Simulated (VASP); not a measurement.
# AlCu3 (Fm-3m) in VASP: notebook

One crystal, AlCu3, is run at these levels: PBE; tasks: single point.

All numbers are computed with VASP 6.6.1; they aren't measurements. Logs are shortened: lines on timing, memory, paths and dates and some standing lists are left out, and cuts for length are marked.

## (1) The crystal as given

It takes space group Fm-3m (No. 225, cubic). Conventional cell: a = 5.776 Å, b = 5.776 Å, c = 5.776 Å, α = 90.00°, β = 90.00°, γ = 90.00°. Cu (site symmetry -43m) has 4 Al at 2.50 Å and 4 Cu at 2.50 Å as nearest neighbours. Cu (site symmetry m-3m) is surrounded by 8 Cu at 2.50 Å. Al (site symmetry m-3m) has 8 Cu at 2.50 Å as nearest neighbours.

The cell comes from a database or a generator and needn't be the stable form of this composition.

## (2) Single point, PBE

The input, INCAR:

```
  PREC = Accurate
  ENCUT = 400
  EDIFF = 1E-6
  ISMEAR = 0
  SIGMA = 0.1
  LREAL = F
  LASPH = T
  NELM = 100
  ALGO = Normal
  ISIF = 2
  LWAVE = F
  LCHARG = F
  GGA = PE
  NBANDS = 26
  ADDGRID = F
```

The input, KPOINTS:

```
Automatic mesh
0
Gamma
  6 6 6
```

The input, POSCAR:

```
AlCu3
1.0
    0.0000000000      2.8880109880      2.8880109880
    2.8880109880      0.0000000000      2.8880109880
    2.8880109880      2.8880109880      0.0000000000
Cu Al
3 1
Direct
    0.7356810000      0.7300070000      0.7614400000
    0.2731870000      0.2520390000      0.2306780000
    0.5098200000      0.5036970000      0.4975940000
   -0.0032560000      0.0106290000     -0.0174080000
```

Potentials or basis: VASP PAW PBE potentials, release 64 (Cu, Al).

The run is started by

```sh
cat potpaw_PBE.64/Cu/POTCAR potpaw_PBE.64/Al/POTCAR > POTCAR
mpirun -np 1 vasp_std > vasp.out
```

OUTCAR:

```text
PREC = Accurate
   ENCUT = 400
   EDIFF = 1E-6
   ISMEAR = 0
   LREAL = F
   LASPH = T
   NELM = 100
   ISIF = 2
   GGA = PE

 Found    112 irreducible k-points:

 Following reciprocal coordinates:
            Coordinates               Weight
  0.000000  0.000000  0.000000      1.000000
  0.166667  0.000000  0.000000      2.000000
  0.000000  0.166667  0.000000      2.000000
  0.000000  0.000000  0.166667      2.000000
  0.166667  0.166667  0.166667      2.000000
  0.333333  0.000000  0.000000      2.000000
   k-points           NKPTS =    112   k-points in BZ     NKDIM =    112   number of bands    NBANDS=     26
   number of dos      NEDOS =    301   number of ions     NIONS =      4
   total plane-waves  NPLWV =  21952
   dimension x,y,z NGX =    28 NGY =   28 NGZ =   28
   dimension x,y,z NGXF=    56 NGYF=   56 NGZF=   56
   ions per type =               3   1
   NGX,Y,Z   is equivalent  to a cutoff of  11.40, 11.40, 11.40 a.u.
   NGXF,Y,Z  is equivalent  to a cutoff of  22.79, 22.79, 22.79 a.u.
 SYSTEM =  unknown system
   PREC   = accura    normal or accurate (medium, high low for compatibility)
   ISTART =      0    job   : 0-new  1-cont  2-samecut
   ICHARG =      2    charge: 1-file 2-atom 10-const
   ISPIN  =      1    spin polarized calculation?
   LNONCOLLINEAR =      F non collinear calculations
   LSORBIT =      F    spin-orbit coupling
   LASPH  =      T    aspherical Exc in radial PAW
   ENCUT  =  400.0 eV  29.40 Ry    5.42 a.u.   6.66  6.66  6.66*2*pi/ulx,y,z
   NELM   =    100;   NELMIN=  2; NELMDL= -5     # of ELM steps
   EDIFF  = 0.1E-05   stopping-criterion for ELM
   LREAL  =      F    real-space projection
   EDIFFG = 0.1E-04   stopping-criterion for IOM
   NSW    =      0    number of steps for IOM
   IBRION =     -1    ionic relax: 0-MD 1-quasi-New 2-CG
   NFREE  =      0    steps in history (QN), initial steepest desc. (CG)
   ISIF   =      2    stress and relaxation
   ISYM   =      2    0-nonsym 1-usesym 2-fastsym
   POTIM  = 0.5000    time-step for ionic-motion
   TEBEG  =    0.0;   TEEND  =   0.0 temperature during run
   PSTRESS=    0.0 pullay stress
   NELECT =      36.0000    total number of electrons
   NUPDOWN=      -1.0000    fix difference up-down
   EMIN   =  10.00;   EMAX   =-10.00  energy-range for DOS
   EFERMI =   0.00;   METHOD = LEGACY
   ISMEAR =     0;   SIGMA  =   0.10  broadening in eV -4-tet -1-fermi 0-gaus
   EFERMI_NEDOS =   21; number of points for ismear=-14 and -15
   IALGO  =     38    algorithm
   IMIX   =      4    mixing-type and parameters
     AMIX     =   0.40;   BMIX     =  1.00
     AMIX_MAG =   1.60;   BMIX_MAG =  1.00
  volume/ion in A,a.u.               =      12.04        81.28
  Fermi-wavevector in a.u.,A,eV,Ry     =   1.485594  2.807366 30.027919  2.206990
  Thomas-Fermi vector in A             =   2.598986
   LORBIT       =      0    0 simple, 1 ext, 2 COOP (PROOUT), +10 PAW based schemes
   GGA     = PE    functional components
   LHFCALC =     F    Hartree Fock is set to
   AEXX    =    0.0000 exact exchange contribution
   IVDW    =     0    specifies the selected vdW correction
   LEPSILON=     F    determine dielectric tensor
   LRPA    =     F    only Hartree local field effects (RPA)
 non-spin polarized calculation
 Gauss-broadening in eV      SIGMA  =   0.10
  energy-cutoff  :      400.00
  volume of cell :       48.18
 maximum number of plane-waves:       893
 NGX is ok and might be reduce to    28
   NGX = 13   NGY = 13   NGZ = 13

 number of electron      36.0000004 magnetization

 Free energy of the ion-electron system (eV)
  ---------------------------------------------------
  ext. energy  EPLUGINS =         0.00000000
  ---------------------------------------------------
  free energy    TOTEN  =       -15.45770888 eV

  energy without entropy =      -15.45199170  energy(sigma->0) =      -15.45485029

 E-fermi :   8.6924     XC(G=0): -12.3208

 val. band max:        8.6875654630   @ k =   0.1667   0.1667   0.3333
 cond. band min:       8.7751434019   @ k =   0.1667   0.1667   0.3333
 fundamental gap:      0.0875779388
 Fermi energy:         8.6923603155

 k-point     1 :       0.0000    0.0000    0.0000
  band No.  band energies     occupation
      1      -1.9265      2.00000
      2       3.9027      2.00000
      3       3.9523      2.00000
      4       4.0268      2.00000
      5       4.0545      2.00000
      6       4.0933      2.00000
[... 18 lines left out ...]
     25      15.4209      0.00000
     26      15.6636      0.00000

 k-point     2 :       0.1667    0.0000    0.0000
  band No.  band energies     occupation
      1      -1.5430      2.00000
      2       3.8318      2.00000
      3       3.9237      2.00000
      4       3.9351      2.00000
      5       4.2202      2.00000
      6       4.2790      2.00000
[... 18 lines left out ...]
     25      15.0877      0.00000
     26      15.8188      0.00000

 k-point     3 :       0.0000    0.1667    0.0000
  band No.  band energies     occupation
      1      -1.5430      2.00000
      2       3.8333      2.00000
      3       3.9219      2.00000
      4       3.9373      2.00000
      5       4.2122      2.00000
      6       4.2830      2.00000
[... 18 lines left out ...]
     25      15.1107      0.00000
     26      15.8368      0.00000

 k-point     4 :       0.0000    0.0000    0.1667
  band No.  band energies     occupation
      1      -1.5438      2.00000
      2       3.8613      2.00000
      3       3.9013      2.00000
      4       3.9357      2.00000
      5       4.2083      2.00000
      6       4.2628      2.00000
[... 18 lines left out ...]
     25      15.2092      0.00000
     26      15.8710      0.00000

 k-point     5 :       0.1667    0.1667    0.1667
  band No.  band energies     occupation
      1      -1.5438      2.00000
      2       3.8584      2.00000
      3       3.9031      2.00000
      4       3.9351      2.00000
      5       4.2069      2.00000
      6       4.2677      2.00000
[... 18 lines left out ...]
     25      15.1986      0.00000
     26      15.8691      0.00000

 k-point     6 :       0.3333    0.0000    0.0000
  band No.  band energies     occupation
      1      -0.4295      2.00000
      2       3.0565      2.00000
      3       3.9877      2.00000
      4       4.0087      2.00000
      5       4.4720      2.00000
      6       4.5531      2.00000
[... 18 lines left out ...]
     25      17.0630      0.00000
     26      18.0463      0.00000

 [... further k-points ...]
[... 5 lines left out ...]
  --------------------------------------------------------------------------------------
  -------------------------------------------------------------------------------------
  Total        2.1022306      2.1012404      2.0841539     -0.0632622      0.0271127      0.0188472
  in kB       69.9140445     69.8811106     69.3128650     -2.1039167      0.9016906      0.6268032
  external PRESSURE =      69.7026733 kB  Pullay stress =       0.0000000 kB

 VOLUME and BASIS-vectors are now :
 -----------------------------------------------------------------------------
  energy-cutoff  :      400.00
  volume of cell :       48.18
      direct lattice vectors                 reciprocal lattice vectors
     0.000000000  2.888010988  2.888010988    -0.173129535  0.173129535  0.173129535
     2.888010988  0.000000000  2.888010988     0.173129535 -0.173129535  0.173129535
     2.888010988  2.888010988  0.000000000     0.173129535  0.173129535 -0.173129535

 POSITION                                       TOTAL-FORCE (eV/Angst)
 -----------------------------------------------------------------------------------
      4.30732      4.32370      4.23292         0.226382     -0.040917      0.916670
      1.39409      1.45517      1.51686         0.318739     -0.214699     -0.394510
      2.89174      2.90942      2.92705        -0.324136     -0.270186     -0.323341
      2.86843      5.71634      2.90930        -0.220985      0.525802     -0.198819
 -----------------------------------------------------------------------------------
    total drift:                               -0.001676     -0.001052      0.001373

  FREE ENERGIE OF THE ION-ELECTRON SYSTEM (eV)
  ---------------------------------------------------
  free  energy   TOTEN  =       -15.4577088760 eV

  energy  without entropy=      -15.4519916978  energy(sigma->0) =      -15.45485029
```

Wall time 98 s (1 thread of Intel Xeon Platinum 8259CL at 2.50GHz (Skylake/Cascade Lake), shared host); peak memory 0.2 GiB.

These settings aren't checked as converged: the numbers below hold their error.

Results:

- Free energy: -15.4577 eV
- Pressure: 7.0 GPa
- Largest force: 0.945 eV/Å
- Band gap on the k mesh: none (metal or under the smearing width)

## (3) Single point, PBE

INCAR, as its differences from that of step 2:

```diff
@@ -1,3 +1,3 @@
   PREC = Accurate
-  ENCUT = 400
+  ENCUT = 900
   EDIFF = 1E-6
```

The input, KPOINTS:

```
Automatic mesh
0
Gamma
  4 4 4
```

The input, POSCAR:

```
AlCu3
1.0
    0.0000000000      2.8880109880      2.8880109880
    2.8880109880      0.0000000000      2.8880109880
    2.8880109880      2.8880109880      0.0000000000
Cu Al
3 1
Direct
    0.7500000000      0.7500000000      0.7500000000
    0.2500000000      0.2500000000      0.2500000000
    0.5000000000      0.5000000000      0.5000000000
    0.0000000000      0.0000000000      0.0000000000
```

Potentials or basis: VASP PAW PBE potentials, release 64 (Cu, Al).

The run is started by

```sh
cat potpaw_PBE.64/Cu/POTCAR potpaw_PBE.64/Al/POTCAR > POTCAR
mpirun -np 1 vasp_std > vasp.out
```

OUTCAR:

```text
PREC = Accurate
   ENCUT = 900
   EDIFF = 1E-6
   ISMEAR = 0
   LREAL = F
   LASPH = T
   NELM = 100
   ISIF = 2
   GGA = PE

 Found      8 irreducible k-points:

 Following reciprocal coordinates:
            Coordinates               Weight
  0.000000  0.000000  0.000000      1.000000
  0.250000  0.000000  0.000000      8.000000
  0.500000  0.000000  0.000000      4.000000
  0.250000  0.250000  0.000000      6.000000
  0.500000  0.250000  0.000000     24.000000
 -0.250000  0.250000  0.000000     12.000000
   k-points           NKPTS =      8   k-points in BZ     NKDIM =      8   number of bands    NBANDS=     26
   number of dos      NEDOS =    301   number of ions     NIONS =      4
   total plane-waves  NPLWV =  64000
   dimension x,y,z NGX =    40 NGY =   40 NGZ =   40
   dimension x,y,z NGXF=    80 NGYF=   80 NGZF=   80
   ions per type =               3   1
   NGX,Y,Z   is equivalent  to a cutoff of  16.28, 16.28, 16.28 a.u.
   NGXF,Y,Z  is equivalent  to a cutoff of  32.56, 32.56, 32.56 a.u.
 SYSTEM =  unknown system
   PREC   = accura    normal or accurate (medium, high low for compatibility)
   ISTART =      0    job   : 0-new  1-cont  2-samecut
   ICHARG =      2    charge: 1-file 2-atom 10-const
   ISPIN  =      1    spin polarized calculation?
   LNONCOLLINEAR =      F non collinear calculations
   LSORBIT =      F    spin-orbit coupling
   LASPH  =      T    aspherical Exc in radial PAW
   ENCUT  =  900.0 eV  66.15 Ry    8.13 a.u.   9.99  9.99  9.99*2*pi/ulx,y,z
   NELM   =    100;   NELMIN=  2; NELMDL= -5     # of ELM steps
   EDIFF  = 0.1E-05   stopping-criterion for ELM
   LREAL  =      F    real-space projection
   EDIFFG = 0.1E-04   stopping-criterion for IOM
   NSW    =      0    number of steps for IOM
   IBRION =     -1    ionic relax: 0-MD 1-quasi-New 2-CG
   NFREE  =      0    steps in history (QN), initial steepest desc. (CG)
   ISIF   =      2    stress and relaxation
   ISYM   =      2    0-nonsym 1-usesym 2-fastsym
   POTIM  = 0.5000    time-step for ionic-motion
   TEBEG  =    0.0;   TEEND  =   0.0 temperature during run
   PSTRESS=    0.0 pullay stress
   NELECT =      36.0000    total number of electrons
   NUPDOWN=      -1.0000    fix difference up-down
   EMIN   =  10.00;   EMAX   =-10.00  energy-range for DOS
   EFERMI =   0.00;   METHOD = LEGACY
   ISMEAR =     0;   SIGMA  =   0.10  broadening in eV -4-tet -1-fermi 0-gaus
   EFERMI_NEDOS =   21; number of points for ismear=-14 and -15
   IALGO  =     38    algorithm
   IMIX   =      4    mixing-type and parameters
     AMIX     =   0.40;   BMIX     =  1.00
     AMIX_MAG =   1.60;   BMIX_MAG =  1.00
  volume/ion in A,a.u.               =      12.04        81.28
  Fermi-wavevector in a.u.,A,eV,Ry     =   1.485594  2.807366 30.027919  2.206990
  Thomas-Fermi vector in A             =   2.598986
   LORBIT       =      0    0 simple, 1 ext, 2 COOP (PROOUT), +10 PAW based schemes
   GGA     = PE    functional components
   LHFCALC =     F    Hartree Fock is set to
   AEXX    =    0.0000 exact exchange contribution
   IVDW    =     0    specifies the selected vdW correction
   LEPSILON=     F    determine dielectric tensor
   LRPA    =     F    only Hartree local field effects (RPA)
 non-spin polarized calculation
 Gauss-broadening in eV      SIGMA  =   0.10
  energy-cutoff  :      900.00
  volume of cell :       48.18
 maximum number of plane-waves:      2996
   NGX = 19   NGY = 19   NGZ = 19

 number of electron      35.9999997 magnetization

 Free energy of the ion-electron system (eV)
  ---------------------------------------------------
  ext. energy  EPLUGINS =         0.00000000
  ---------------------------------------------------
  free energy    TOTEN  =       -15.53744693 eV

  energy without entropy =      -15.51924447  energy(sigma->0) =      -15.52834570

 E-fermi :   8.4952     XC(G=0): -12.3245

 val. band max:        8.4564506196   @ k =   0.5000   0.2500   0.0000
 cond. band min:       9.0157960186   @ k =   0.2500   0.2500   0.0000
 fundamental gap:      0.5593453990
 Fermi energy:         8.4952373354

 k-point     1 :       0.0000    0.0000    0.0000
  band No.  band energies     occupation
      1      -1.9205      2.00000
      2       3.9847      2.00000
      3       3.9847      2.00000
      4       4.0706      2.00000
      5       4.0706      2.00000
      6       4.0706      2.00000
[... 18 lines left out ...]
     25      15.5531      0.00000
     26      15.5531      0.00000

 k-point     2 :       0.2500    0.0000    0.0000
  band No.  band energies     occupation
      1      -1.0662      2.00000
      2       3.6644      2.00000
      3       3.9746      2.00000
      4       3.9746      2.00000
      5       4.4099      2.00000
      6       4.4099      2.00000
[... 18 lines left out ...]
     25      15.8725      0.00000
     26      16.8083      0.00000

 k-point     3 :       0.5000    0.0000    0.0000
  band No.  band energies     occupation
      1       1.0627      2.00000
      2       1.5337      2.00000
      3       4.1158      2.00000
      4       4.1158      2.00000
      5       4.5704      2.00000
      6       4.6151      2.00000
[... 18 lines left out ...]
     25      19.1110      0.00000
     26      21.0807      0.00000

 k-point     4 :       0.2500    0.2500    0.0000
  band No.  band energies     occupation
      1      -0.7879      2.00000
      2       3.3406      2.00000
      3       4.2503      2.00000
      4       4.2909      2.00000
      5       4.3484      2.00000
      6       4.3707      2.00000
[... 18 lines left out ...]
     25      18.8601      0.00000
     26      18.8628      0.00000

 k-point     5 :       0.5000    0.2500    0.0000
  band No.  band energies     occupation
      1       0.9986      2.00000
      2       2.6034      2.00000
      3       3.6171      2.00000
      4       4.1215      2.00000
      5       4.4585      2.00000
      6       4.5713      2.00000
[... 18 lines left out ...]
     25      19.3194      0.00000
     26      20.6850      0.00000

 k-point     6 :      -0.2500    0.2500    0.0000
  band No.  band energies     occupation
      1       0.2686      2.00000
      2       3.1709      2.00000
      3       3.7449      2.00000
      4       4.1027      2.00000
      5       4.2133      2.00000
      6       4.6305      2.00000
[... 18 lines left out ...]
     25      18.4683      0.00000
     26      19.2764      0.00000

 [... further k-points ...]
[... 5 lines left out ...]
  --------------------------------------------------------------------------------------
  -------------------------------------------------------------------------------------
  Total        2.0116402      2.0116402      2.0116402     -0.0000000     -0.0000000      0.0000000
  in kB       66.9012716     66.9012716     66.9012716     -0.0000000     -0.0000000      0.0000000
  external PRESSURE =      66.9012716 kB  Pullay stress =       0.0000000 kB

 VOLUME and BASIS-vectors are now :
 -----------------------------------------------------------------------------
  energy-cutoff  :      900.00
  volume of cell :       48.18
      direct lattice vectors                 reciprocal lattice vectors
     0.000000000  2.888010988  2.888010988    -0.173129535  0.173129535  0.173129535
     2.888010988  0.000000000  2.888010988     0.173129535 -0.173129535  0.173129535
     2.888010988  2.888010988  0.000000000     0.173129535  0.173129535 -0.173129535

 POSITION                                       TOTAL-FORCE (eV/Angst)
 -----------------------------------------------------------------------------------
      4.33202      4.33202      4.33202        -0.000000     -0.000000      0.000000
      1.44401      1.44401      1.44401         0.000000      0.000000     -0.000000
      2.88801      2.88801      2.88801         0.000000      0.000000      0.000000
      0.00000      0.00000      0.00000         0.000000      0.000000      0.000000
 -----------------------------------------------------------------------------------
    total drift:                               -0.000000     -0.000000      0.000000

  FREE ENERGIE OF THE ION-ELECTRON SYSTEM (eV)
  ---------------------------------------------------
  free  energy   TOTEN  =       -15.5374469341 eV

  energy  without entropy=      -15.5192444717  energy(sigma->0) =      -15.52834570
```

Wall time 25 s (1 thread of Intel Xeon Platinum 8259CL at 2.50GHz (Skylake/Cascade Lake), shared host); peak memory 0.24 GiB.

The run converged, but some of its settings lie outside the range that counts as converged, so its numbers aren't taken as properties of the crystal.

Results:

```yaml
Free_energy: -15.5374 eV
Pressure: 6.7 GPa
Band_gap_on_the_k_mesh: none (metal or under the smearing width)
```

Caveat: the k mesh is coarse (spacing up to 0.47 Å⁻¹), so the values aren't converged.

## (4) For comparison

An earlier run on the cell as given: functional PBEsol; potentials or basis VASP PAW PBE potentials, release 64 (Cu, Al); cutoff 520 eV; k mesh 8 × 8 × 8; occupations fermi-dirac, width 0.05 eV; no spin polarisation.

- Pressure: 0.0 GPa
- Band gap on the k mesh: none (metal or under the smearing width)
